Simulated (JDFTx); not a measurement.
NbB2 under changes of volume

One of the cells (9.089 Å³/atom); the others are scaled copies at fixed shape and fractional positions:

```
Nb B
1.0
     3.08600    0.00000    0.00000
    -1.54300    2.67255    0.00000
     0.00000    0.00000    3.30600
Nb B
1 2
Cartesian
  0.0000 0.0000 0.0000
  1.5430 0.8909 1.6530
  0.0000 1.7817 1.6530
```

* Program: JDFTx 1.7.0 (patched build)
* Functional: PBE
* Potentials or basis: PseudoDojo-SR-PBE-0.5-standard
* Cutoff: 1116 eV
* Density cutoff: 4463 eV
* k mesh: 10 × 10 × 8
* Occupations: fermi-dirac, width 0.05 eV
* Spin: no spin polarisation

```tsv
volume (Å³/atom)	energy over the lowest point (meV/atom)	pressure (GPa)
8.543	?	?
8.725	33.66	20.3
8.907	14.84	13.0
9.089	3.86	6.4
9.271	0.00	0.5
9.452	2.59	-4.9
9.634	11.02	-9.9
```

**Question.** What does the run at 8.543 Å³/atom give?

**Answer.** Energy over the lowest point 61.15 meV/atom; pressure 28.3 GPa.

Worked out: A Birch-Murnaghan fit of order 3 (a polynomial in V^(-2/3)) to the other rows has its minimum at 9.29 Å³/atom with B0 = V·E''(V) = 288 GPa and B' = 3.9 at fixed shape and positions, which overstates the stiffness. It gives 61.15 meV/atom at 8.543 Å³/atom, against the run's 61.15, and -dE/dV = 28.3 GPa, against 28.3.

Energies are extrapolated to zero smearing.

Time and hardware: 7 timed runs behind this (PBE equation of state; inputs of 3 atoms) took 64 to 76 s of wall time each (median 73 s), on one thread of Arm Neoverse V2. Launch command: `jdftx -c 1 -i NbB2.in -o NbB2.out`. The hosts were shared, so the times are rough.
